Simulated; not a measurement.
Stationary points along a deformation path in Te₂W

These are results of an electronic-structure code, DFT PBE+D3(BJ), scalar-relativistic, plane waves, PAW, not measurements. The runs took a 420 eV cutoff, a Γ-centred 12×12×2 mesh and Gaussian smearing (0.05 eV). Spin–orbit coupling is left out, which matters for the heavy elements here. No spin polarisation. Energies are free energies at this smearing, counted from the undisturbed cell; pressure is positive in compression.

The starting cell (as given, not relaxed at this level; it stands at -0.3 GPa; this form isn't the usual structure):

```
Te W
1.0
     3.56060    0.00000    0.00000
    -1.78030    3.08357    0.00000
     0.00000    0.00000   17.38239
Te W
2 1
Cartesian
  0.0000 2.0557 15.5891
  0.0000 2.0557 1.7933
  -1.7803 3.0836 0.0000
```

At fixed volume and fractional coordinates, lengths along (0.000, 0.000, 1.000) are scaled against those across it; ρ is that ratio over its starting value. V = 63.616 Å³/atom. Δσ is the stress along the axis less the mean stress across it (compression positive).

| ρ | ΔE (meV/atom) | Δσ (GPa) | space group |
| --- | --- | --- | --- |
| 0.800 | 291.4 | 3.65 | P-6m2 |
| 0.850 | 183.8 | 7.27 | P-6m2 |
| 0.920 | 61.0 | 4.37 | P-6m2 |
| 0.960 | 20.9 | 2.73 | P-6m2 |
| 1.000 | 0.0 | 1.14 | P-6m2 |
| 1.050 | -2.1 | -0.83 | P-6m2 |
| 1.100 | 20.1 | -2.79 | P-6m2 |
| 1.200 | 128.9 | -6.72 | P-6m2 |
| 1.300 | 308.5 | -9.58 | P-6m2 |

Q: How does the stress give the slope of the energy, and where is the energy stationary?

A: Along the path d ln(length) is 2/3 d ln ρ on the axis and −1/3 d ln ρ across it, so dE/d ln ρ = −(2/3) V Δσ: the energy falls with ρ where Δσ is positive. Δσ vanishes or changes sign between ρ = 1.000 and 1.050, a minimum (near 1.03 by linear interpolation). Pairs of stationary points between two samples would go unseen, and could change a minimum read from distant neighbours into a maximum.

Q: Integrate that slope from ρ = 1 to 1.200 by the trapezoid rule.

A: With V/N in Å³ and 1 eV/Å³ = 160.2 GPa the slopes at ρ = 1.000, 1.050, 1.100, 1.200 are -301, 219, 738, 1779 meV/atom per unit of ln ρ. The steps add (-2.0) + 22.3 + 109.5 = 129.8 meV/atom, against 128.9 from the energies; the trapezoid rule misses the curvature of the slope within each step.

Q: Is the start the lowest point of the path?

A: No: ρ = 1.050 lies 2.1 meV/atom lower, with no sampled rise above the start on the way. Volume and inner coordinates are held, so a relaxed structure there would lie lower still.

Forces appear on the atoms along this scan, and letting them relax would lower the energy and soften the response. The gap closes along the scan, which can put kinks into the curve.

Cost: 9 runs of about 4.5 core-minutes in all, on Intel Xeon Processor @ 2.50GHz (Skylake/Cascade Lake) (shared hosts).